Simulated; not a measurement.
## MnRh: strain energy, fitted

MnRh, Pm-3m, a = 3.033 Å. The structure is a COD entry; whether it is the stable form wasn't checked. The program: PBE, PAW, 420 eV, Γ-centred 14×14×14 mesh on 2 atoms, Gaussian smearing 0.10 eV; collinear spin, largest moment 3.5 μB. Series: strain along c alone, the other axes held, atoms fixed by symmetry; x is the strain in per cent. y is the free energy over the unstrained cell, V0 = 13.945 Å³/atom.

```
x (%) y (meV/atom)
 -6.0             ?
 -4.0         20.23
 -2.0          4.81
  0.0          0.00
  2.0          4.46
  4.0         17.03
  6.0         36.42
```

Q: Fit y = c2 x² + c3 x³ to the other rows, turn c2 into a modulus, and predict the missing energy.

A: Least squares on the rows shown. y = 1.1633 x² − 0.025229 x³. In eV per unit strain² c2 is 11.63; this is C33 with relaxed ions (E = ½ C33 V0 ε²): 2 × 11.63 × 160.2 / (13.945) = 267 GPa. At x = -6.0 the fit asked for gives 47.33 meV/atom. The run gave 47.64 meV/atom, so the fit is 0.31 meV/atom too low, 0.65 % of the span of the series, against an rms of 0.03 meV/atom on the fitted rows. The row lies outside the fitted range. With a term in x⁴ added, a fit to the same known rows predicts 47.24 meV/atom, further off still.

Only parallel moments were tried here. The moments are parallel here; the real alloy orders antiferromagnetically, with another cell and stiffness.

Run times: 7 of the runs behind this (PBE single point; inputs of 2 atoms) needed 13 to 31 s of wall time each (median 29 s), on one thread (processor not recorded). The program was a development build.
